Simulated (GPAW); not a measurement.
Crystal: NaF (Villiaumite).

```
CELL_PARAMETERS angstrom
0.00000 2.32000 2.32000
2.32000 0.00000 2.32000
2.32000 2.32000 0.00000
ATOMIC_POSITIONS crystal
Na 0.00000 0.00000 0.00000
F 0.50000 0.50000 0.50000
```

Base run:

```yaml
Program: GPAW 26.7.0
Functional: vdW-DF2
Potentials_or_basis: GPAW PAW data sets (gpaw-data 1.2.1)
Cutoff: 800 eV
Basis: pw
k_mesh: 10 × 10 × 10
Occupations: fermi-dirac, width 0.05 eV
Spin: no spin polarisation
```

Its results: band gap on the k mesh 6.25 eV, direct.

Question: After a change of settings the same cell gave: band gap on the k mesh 6.31 eV, direct. Which change was it?
A. functional from vdW-DF2 to SCAN
B. functional from vdW-DF2 to LDA; potentials or basis from GPAW PAW data sets (gpaw-data 1.2.1) to the program's PAW data sets (release 1.2.1) made for this functional
C. functional from vdW-DF2 to PBE
D. functional from vdW-DF2 to HSE06; cutoff from 800 eV to 600 eV; k mesh from 10 × 10 × 10 to 8 × 8 × 8

Answer: C.

Cost: 10 timed runs behind this (inputs of 2 atoms) took 29 s to 52 min of wall time each (median 32 s), on 1 to 8 threads or MPI ranks of Arm Neoverse V2 or Intel Xeon Platinum 8259CL (Skylake/Cascade Lake). The hosts were shared with other jobs.
